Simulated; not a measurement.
A plane-wave DFT run (scalar-relativistic PAW potentials unless the input names others): input and command.

```yaml
crystal:
  lattice:
    - [4.0010029893, 0.0, -0.0036475019]
    - [0.0, 4.0010046519, 0.0]
    - [-2.0024093767, 0.0, 2.1123664325]
  atoms:
    - { symbol: Au, position: [0.0, 0.0, 0.0] }
    - { symbol: Au, position: [0.5, 0.5, 0.0] }
basis:
  ecutwfc: "30 meV"
kpoints:
  mp_grid: { grid: [9, 9, 16] }
hamiltonian:
  xc: pbesol
scf:
  occupations: { method: gaussian, width: 0.1 }
  max_iter: 50
output:
  forces: true
  eigenvalues: true
  stress: true
```

```bash
dft run input.yaml --threads 4 --pin off --max-ram 10240MiB --backend cpu --events-out ev --progress --plain --runs-dir out
```

**Question.** Will this input run?

**Answer.** The program refuses it, because of a cutoff in the wrong unit (basis.ecutwfc: 420 → "30 meV"). With the sound run's settings it is accepted.

Abridged log:
```
Error: inconsistent input (basis.ecutwfc, kpoints): the smallest per-k basis holds n_pw = 0 plane waves (k-point 1, counted from 0 among those solved) but the deck needs at least 20 band(s) per channel, and no run solves more bands than the smallest per-k basis has plane waves; raise basis.ecutwfc until the smallest per-k basis, which caps the automatic band count, holds at least 20 plane waves
```